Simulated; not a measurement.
**Symmetry broken, then relaxed in HfSi₂**

Theory: DFT PBE, scalar-relativistic, plane waves, PAW. Cutoff 420 eV, Γ-centred 10×10×10 k-points, Gaussian smearing of 0.15 eV. Spin–orbit coupling is left out, which can shift energies with elements as heavy as these. No spin polarisation. Energies are free energies at this smearing, counted from the undisturbed cell; pressure is positive in compression.

Zero of the scan (relaxed at this level; it needn't be the usual structure):

```xyz
6
Lattice="1.8413 -7.2960 0.0000 1.8413 7.2960 0.0000 0.0000 0.0000 3.6598" Properties=species:S:1:pos:R:3 pbc="T T T"
Hf    1.8413   -5.7571    2.7448
Hf    1.8413    5.7571    0.9149
Si    1.8413   -0.7920    2.7448
Si    1.8413    0.7920    0.9149
Si    1.8413    3.6439    2.7448
Si    1.8413   -3.6439    0.9149
```

The atoms are displaced (Å, in the unstrained cell):

```tsv
atom	ux	uy	uz
Hf1	-0.029	0.019	0.057
Hf2	-0.029	0.019	0.057
Si3	0.014	-0.010	-0.028
Si4	0.014	-0.010	-0.028
Si5	0.014	-0.010	-0.028
Si6	0.014	-0.010	-0.028
```

Cell and atoms are then relaxed.

Q: Does the relaxation return to the undisturbed structure?

A: Yes (up to a choice of domain or origin): same space group and volume, and an energy 0.0 meV/atom from it. The disturbance itself cost 19.3 meV/atom. The final space group reads Cmcm (tolerance 0.05 Å) and the volume changes by 0.00 %.

Final structure:

```xyz
6
Lattice="1.8413 -7.2974 0.0000 1.8413 7.2974 0.0000 0.0000 0.0000 3.6590" Properties=species:S:1:pos:R:3 pbc="T T T"
Hf    1.8413   -5.7579    2.7443
Hf    1.8413    5.7579    0.9147
Si    1.8413   -0.7918    2.7443
Si    1.8413    0.7918    0.9148
Si    1.8413    3.6443    2.7443
Si    1.8413   -3.6443    0.9147
```

The relaxation, step by step (energy from the first step; small jumps at an unchanged geometry come where the plane waves are selected anew for the new cell):

```tsv
step	ΔE (meV/atom)	largest force component (eV/Å)	pressure (GPa)
1	0.0	1.005	0.51
2	-2.2	0.986	1.72
3	-19.2	0.017	0.05
4	-19.2	0.015	-0.08
5	-19.3	0.000	0.00
6	-19.3	0.000	0.00
```

Cost: 3 runs of about 8.1 core-minutes in all, on AMD EPYC 9R45 (Zen 5) (shared hosts).